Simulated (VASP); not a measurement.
# NiO2 (C2/m) in VASP: further runs

The runs below take NiO2 through single point, relaxation of cell and atoms, with PBE+D3(BJ).

All numbers are computed with VASP 6.6.1; they aren't measurements. Logs are shortened: lines on timing, memory, paths and dates and some standing lists are left out, and cuts for length are marked.

### Step 1. The crystal as given

The structure is monoclinic, space group C2/m (No. 12). Conventional cell: a = 4.873 Å, b = 2.814 Å, c = 4.761 Å, α = 90.00°, β = 109.74°, γ = 90.00°. Around Ni (site symmetry 2/m) lie 6 O at 1.88 Å. O (site symmetry m) is surrounded by 3 Ni at 1.88 Å.

### Step 2. Single point, PBE+D3(BJ)

Contents of INCAR:

```
SYSTEM = NiO2
  ALGO = Fast
  EDIFF = 1E-6
  ENCUT = 520
  GGA = PE
  ISIF = 2
  ISMEAR = 0
  IVDW = 12
  LASPH = .TRUE.
  LCHARG = .TRUE.
  LELF = .TRUE.
  LREAL = .FALSE.
  LVHAR = .TRUE.
  LWAVE = .FALSE.
  NBANDS = 18
  NELM = 100
  PREC = Accurate
  SIGMA = 0.02
```

Contents of KPOINTS:

```
k-points
0
G
  12 12 6
  0 0 0
```

Contents of POSCAR:

```
NiO2
1.0
    2.4366534774     -1.4068195898     -0.0003836355
    2.4366534774      1.4068195898     -0.0003836355
   -1.6073183389      0.0000000000      4.4814566895
Ni O
1 2
Direct
    0.0000000000      0.0000000000      0.0000000000
    0.7359720352      0.7359720352      0.2101184398
    0.2640279648      0.2640279648      0.7898815602
```

Potentials or basis: VASP PAW PBE potentials, release 64 (Ni, O).

Command:

```console
$ cat potpaw_PBE.64/Ni/POTCAR potpaw_PBE.64/O/POTCAR > POTCAR
$ mpirun -np 1 vasp_std > vasp.out
```

OUTCAR:

```text
SYSTEM = NiO2
   EDIFF = 1E-6
   ENCUT = 520
   GGA = PE
   ISIF = 2
   ISMEAR = 0
   IVDW = 12
   LASPH = .TRUE.
   LREAL = .FALSE.
   NELM = 100
   PREC = Accurate
 IVDW          = 12

 ion  position               nearest neighbor table
   1  0.000  0.000  0.000-   2 1.88   2 1.88   3 1.88   3 1.88   2 1.88   3 1.88
   2  0.736  0.736  0.210-   1 1.88   1 1.88   1 1.88
   3  0.264  0.264  0.790-   1 1.88   1 1.88   1 1.88

  LATTYP: Found a base centered monoclinic cell.
 ALAT       =     4.8733070152
 B/A-ratio  =     0.5773572588
 C/A-ratio  =     0.9769504646
 COS(beta)  =    -0.3377506410

  Lattice vectors:

 A1 = (   2.4366534774,  -1.4068195898,  -0.0003836355)
 A2 = (   2.4366534774,   1.4068195898,  -0.0003836355)
 A3 = (  -1.6073183389,   0.0000000000,   4.4814566895)

Analysis of symmetry for initial positions (statically):
=====================================================================
 Subroutine PRICEL returns:
 Original cell was already a primitive cell.

 Routine SETGRP: Setting up the symmetry group for a
 base centered monoclinic supercell.

 Subroutine GETGRP returns: Found  4 space group operations
 (whereof  4 operations were pure point group operations)
 out of a pool of  4 trial point group operations.

The static configuration has the point symmetry C_2h.

Analysis of symmetry for dynamics (positions and initial velocities):
=====================================================================
 Subroutine PRICEL returns:
 Original cell was already a primitive cell.

 Routine SETGRP: Setting up the symmetry group for a
 base centered monoclinic supercell.

 Subroutine GETGRP returns: Found  4 space group operations
 (whereof  4 operations were pure point group operations)
 out of a pool of  4 trial point group operations.

The dynamic configuration has the point symmetry C_2h.

 Subroutine INISYM returns: Found  4 space group operations
 (whereof  4 operations are pure point group operations),
 and found     1 'primitive' translations

----------------------------------------------------------------------------------------

                                     Primitive cell

[... 88 lines left out ...]
   LSORBIT =      F    spin-orbit coupling
   LASPH  =      T    aspherical Exc in radial PAW
   ENCUT  =  520.0 eV  38.22 Ry    6.18 a.u.   5.23  5.23  8.85*2*pi/ulx,y,z
   NELM   =    100;   NELMIN=  2; NELMDL= -5     # of ELM steps
   EDIFF  = 0.1E-05   stopping-criterion for ELM
   LREAL  =      F    real-space projection
   EDIFFG = 0.1E-04   stopping-criterion for IOM
   NSW    =      0    number of steps for IOM
   IBRION =     -1    ionic relax: 0-MD 1-quasi-New 2-CG
   NFREE  =      0    steps in history (QN), initial steepest desc. (CG)
   ISIF   =      2    stress and relaxation
   ISYM   =      2    0-nonsym 1-usesym 2-fastsym
   POTIM  = 0.5000    time-step for ionic-motion
   TEBEG  =    0.0;   TEEND  =   0.0 temperature during run
   PSTRESS=    0.0 pullay stress
   NELECT =      22.0000    total number of electrons
   NUPDOWN=      -1.0000    fix difference up-down
   EMIN   =  10.00;   EMAX   =-10.00  energy-range for DOS
   EFERMI =   0.00;   METHOD = LEGACY
   ISMEAR =     0;   SIGMA  =   0.02  broadening in eV -4-tet -1-fermi 0-gaus
   EFERMI_NEDOS =   21; number of points for ismear=-14 and -15
   IALGO  =     68    algorithm
   IMIX   =      4    mixing-type and parameters
     AMIX     =   0.40;   BMIX     =  1.00
     AMIX_MAG =   1.60;   BMIX_MAG =  1.00
  volume/ion in A,a.u.               =      10.24        69.11
  Fermi-wavevector in a.u.,A,eV,Ry     =   1.464637  2.767763 29.186709  2.145163
  Thomas-Fermi vector in A             =   2.580590
   LORBIT       =      0    0 simple, 1 ext, 2 COOP (PROOUT), +10 PAW based schemes
   GGA     = PE    functional components
   LHFCALC =     F    Hartree Fock is set to
   AEXX    =    0.0000 exact exchange contribution
   IVDW    =    12    specifies the selected vdW correction
   LEPSILON=     F    determine dielectric tensor
   LRPA    =     F    only Hartree local field effects (RPA)
 non-spin polarized calculation
 RMM-DIIS sequential band-by-band and
 Gauss-broadening in eV      SIGMA  =   0.02
  energy-cutoff  :      520.00
  volume of cell :       30.72
 maximum number of plane-waves:       841
 NGX is ok and might be reduce to    24
   NGX = 11   NGY = 11   NGZ = 17

 number of electron      21.9999988 magnetization

 Free energy of the ion-electron system (eV)
  ---------------------------------------------------
  ext. energy  EPLUGINS =         0.00000000
  ---------------------------------------------------
  free energy    TOTEN  =       -17.44254002 eV

  energy without entropy =      -17.44254002  energy(sigma->0) =      -17.44254002

 E-fermi :   3.0073     XC(G=0): -10.9441

 val. band max:        2.9191426147   @ k =  -0.0833   0.0833   0.5000
 cond. band min:       3.8350802030   @ k =   0.2500   0.2500   0.5000
 fundamental gap:      0.9159375884
 Fermi energy:         3.0072942616

 k-point     1 :       0.0000    0.0000    0.0000
  band No.  band energies     occupation
      1     -16.6210      2.00000
      2     -14.1380      2.00000
      3      -2.8337      2.00000
      4      -2.5048      2.00000
      5      -2.5038      2.00000
      6       0.7883      2.00000
[... 481 lines left out ...]
      5      -1.1761      2.00000
      6      -0.7809      2.00000
[... 10 lines left out ...]
     17      19.4767      0.00000
     18      20.0706      0.00000

 [... further k-points ...]

------------------------ aborting loop because EDIFF is reached ----------------------------------------

 Edisp (eV)   -0.47318

 E8    (eV) :    -0.1629

  FORCE on cell =-STRESS in cart. coord.  units (eV):
  Direction    XX          YY          ZZ          XY          YZ          ZX
  --------------------------------------------------------------------------------------
  -------------------------------------------------------------------------------------
  Total       0.14932     0.15449     0.05164     0.00000     0.00000     0.00076
  in kB       7.78717     8.05689     2.69298     0.00000     0.00000     0.03973
  external pressure =        6.18 kB  Pullay stress =        0.00 kB

 VOLUME and BASIS-vectors are now :
 -----------------------------------------------------------------------------
  energy-cutoff  :      520.00
  volume of cell :       30.72
      direct lattice vectors                 reciprocal lattice vectors
     2.436653477 -1.406819590 -0.000383636     0.205211057 -0.355411599  0.073600956
     2.436653477  1.406819590 -0.000383636     0.205211057  0.355411599  0.073600956
    -1.607318339  0.000000000  4.481456689     0.000035134  0.000000000  0.223154332

 POSITION                                       TOTAL-FORCE (eV/Angst)
 -----------------------------------------------------------------------------------
      0.00000      0.00000      0.00000         0.000000     -0.000000      0.000000
      3.24889      0.00000      0.94107         0.002269      0.000000      0.069492
      0.01710      0.00000      3.53962        -0.002269      0.000000     -0.069492
 -----------------------------------------------------------------------------------
    total drift:                               -0.000000      0.000000      0.000000

  FREE ENERGIE OF THE ION-ELECTRON SYSTEM (eV)
  ---------------------------------------------------
  free  energy   TOTEN  =       -17.9157177557 eV

  energy  without entropy=      -17.9157177557  energy(sigma->0) =      -17.91571776
```

OSZICAR:

```text
N       E                     dE             d eps       ncg     rms          rms(c)
DAV:   1     0.159424906011E+03    0.15942E+03   -0.11464E+04  8896   0.145E+03
DAV:   2    -0.116491264851E+02   -0.17107E+03   -0.15932E+03  9278   0.322E+02
DAV:   3    -0.252072439431E+02   -0.13558E+02   -0.13396E+02 10330   0.103E+02
DAV:   4    -0.253887586697E+02   -0.18151E+00   -0.18134E+00 10390   0.119E+01
DAV:   5    -0.253919304673E+02   -0.31718E-02   -0.31715E-02 10218   0.155E+00    0.274E+01
RMM:   6    -0.324497145579E+02   -0.70578E+01   -0.56898E+01 10920   0.838E+01    0.529E+01
RMM:   7    -0.177242662022E+02    0.14725E+02   -0.11091E+01  9381   0.353E+01    0.555E+00
RMM:   8    -0.174438216409E+02    0.28044E+00   -0.80925E-01  9208   0.852E+00    0.256E+00
RMM:   9    -0.174564967557E+02   -0.12675E-01   -0.12072E-01 10521   0.375E+00    0.114E+00
RMM:  10    -0.174440772531E+02    0.12420E-01   -0.29312E-02 10845   0.194E+00    0.308E-01
RMM:  11    -0.174482858143E+02   -0.42086E-02   -0.99220E-03 10428   0.810E-01    0.689E-01
RMM:  12    -0.174427660869E+02    0.55197E-02   -0.62047E-03 10264   0.814E-01    0.158E-01
RMM:  13    -0.174425475082E+02    0.21858E-03   -0.11137E-03 10920   0.317E-01    0.464E-02
RMM:  14    -0.174425463155E+02    0.11927E-05   -0.20409E-04 11589   0.109E-01    0.374E-02
RMM:  15    -0.174425391231E+02    0.71925E-05   -0.42623E-05 11028   0.621E-02    0.740E-03
RMM:  16    -0.174425403299E+02   -0.12068E-05   -0.14650E-05 11049   0.322E-02    0.877E-03
RMM:  17    -0.174425400150E+02    0.31483E-06   -0.40724E-06  8696   0.146E-02
   1 F= -.17915718E+02 E0= -.17915718E+02  d E =-.124135E-12
```

Run time: 64 s. Hardware: 1 thread of Intel Xeon 6975P-C (Granite Rapids), shared host; peak memory 0.26 GiB.

What came out:

* Free energy: -17.9157 eV
* Pressure: 0.6 GPa
* Largest force: 0.070 eV/Å
* Band gap on the k mesh: 0.92 eV, indirect (least direct gap 1.12 eV)
* Dispersion energy per atom: -0.158 eV

Forces on the atoms (eV/Å):
```
Ni   0.000  0.000  0.000
O    0.002  0.000  0.069
O   -0.002  0.000 -0.069
```

Stress tensor (GPa, compression positive):
```
0.78 0.00 0.00
0.00 0.81 0.00
0.00 0.00 0.27
```

A k mesh can miss the band edges. Spin polarisation is off, so any magnetic state and its effect on volume and gap are missing.

### Step 3. Relaxation of cell and atoms, PBE+D3(BJ)

This run uses another cell than the first one, of 10.27 Å³/atom, 1.003 times its volume.

Contents of INCAR:

```
SYSTEM = NiO2
PREC = Accurate
ENCUT = 600
EDIFF = 1E-6
ISMEAR = 0
SIGMA = 0.02
LREAL = .FALSE.
LASPH = .TRUE.
NELM = 100
ALGO = Fast
ISIF = 3
LWAVE = .FALSE.
LCHARG = .FALSE.
GGA = PE
IVDW = 12
IBRION = 2
NSW = 100
EDIFFG = -0.005
```

Contents of KPOINTS:

```
regular mesh
0
G
  12 12 6
  0 0 0
```

Contents of POSCAR:

```
NiO2
1.0
    2.4368597288     -1.4064409958      0.0011108151
    2.4368597288      1.4064409958      0.0011108151
   -1.6047038589      0.0000000000      4.4939112975
Ni O
1 2
Direct
    0.0000000000      0.0000000000      0.0000000000
    0.7355924671      0.7355924671      0.2098188886
    0.2644075329      0.2644075329      0.7901811114
```

Potentials or basis: VASP PAW PBE potentials, release 64 (Ni, O).

Command:

```console
$ cat potpaw_PBE.64/Ni/POTCAR potpaw_PBE.64/O/POTCAR > POTCAR
$ mpirun -np 1 vasp_std > vasp.out
```

Wall time 17 min (1 thread of Intel Xeon 6975P-C (Granite Rapids), shared host); peak memory 0.31 GiB.

Results (log left out):

- Free energy: -17.9205 eV
- Relaxed volume: 10.11 Å³/atom
- Relaxed cell: a = 2.816 Å, b = 2.816 Å, c = 4.700 Å, α = 107.26°, β = 107.26°, γ = 60.01°
- Space group after relaxing (to 0.05 Å): R-3m (No. 166)
- Energy gained by relaxing: 0.4 meV/atom
- Ionic steps: 51
- Pressure after relaxing: 0.0 GPa
- Band gap on the k mesh: 0.89 eV, indirect (least direct gap 1.08 eV)
- Dispersion energy per atom: -0.160 eV

Forces in eV/Å, atoms in the order of the input:
```
Ni   0.000  0.000  0.000
O    0.002  0.000 -0.001
O   -0.002  0.000  0.001
```

Step by step:
```tsv
step	energy change (eV)	largest force (eV/Å)	pressure (GPa)	volume (Å³)
1	0.0000	0.0440	0.32	30.81
3	-0.0001	0.0058	-0.36	30.86
5	-0.0001	0.0066	-0.52	30.85
7	-0.0003	0.0079	-0.46	30.82
9	-0.0007	0.0192	-0.49	30.65
11	-0.0009	0.0351	0.21	30.53
13	-0.0009	0.0312	-0.18	30.55
15	-0.0009	0.0322	0.11	30.52
17	-0.0009	0.0304	0.19	30.49
19	-0.0010	0.0072	-0.03	30.51
21	-0.0010	0.0082	0.10	30.50
23	-0.0010	0.0048	-0.32	30.49
25	-0.0010	0.0334	-0.52	30.39
27	-0.0009	0.0439	-0.09	30.37
29	-0.0010	0.0360	-0.25	30.39
31	-0.0010	0.0032	-0.08	30.35
33	-0.0010	0.0079	0.26	30.35
35	-0.0010	0.0044	0.18	30.35
37	-0.0010	0.0085	-0.01	30.34
39	-0.0010	0.0184	0.03	30.31
41	-0.0010	0.0110	-0.02	30.32
43	-0.0010	0.0095	0.20	30.31
45	-0.0011	0.0068	0.01	30.35
47	-0.0011	0.0036	-0.23	30.34
49	-0.0010	0.0080	0.43	30.32
51	-0.0011	0.0021	-0.04	30.34
```

Final structure:
```yaml
crystal:
  lattice:
    - [2.43879, -1.40843, -0.00059]
    - [2.43879, 1.40843, -0.00059]
    - [-1.60904, 0.00000, 4.41625]
  atoms:
    - { symbol: Ni, position: [0.00000, 0.00000, 0.00000] }
    - { symbol: O, position: [0.73710, 0.73710, 0.21349] }
    - { symbol: O, position: [0.26290, 0.26290, 0.78651] }
```

Levels at points of the mesh, in eV from the valence-band top:
```
           k point  band 7  band 8  band 9  band 10  band 11  band 12  band 13  band 14  band 15
(0.00, 0.00, 0.00)   -2.13   -1.02   -1.02    -0.50    -0.41     2.16     2.16     7.86    11.10
(0.50, 0.00, 0.00)   -2.62   -1.97   -1.79    -1.64    -1.03     1.35     2.02    12.97    13.42
(0.50, 0.50, 0.00)   -2.76   -1.78   -1.72    -1.58    -1.15     1.70     2.14    12.00    12.48
(0.00, 0.00, 0.50)   -2.13   -2.09   -1.10    -1.10    -0.13     2.20     2.21     9.95    10.25
(0.50, 0.00, 0.50)   -2.76   -1.78   -1.72    -1.57    -1.15     1.70     2.14    11.99    12.48
(0.50, 0.50, 0.50)   -2.62   -1.95   -1.79    -1.64    -1.03     1.35     2.02    12.99    13.41
```

A k mesh can miss the band edges. Spin polarisation is off, so any magnetic state and its effect on volume and gap are missing.

(Continued in part 2 of 2.)
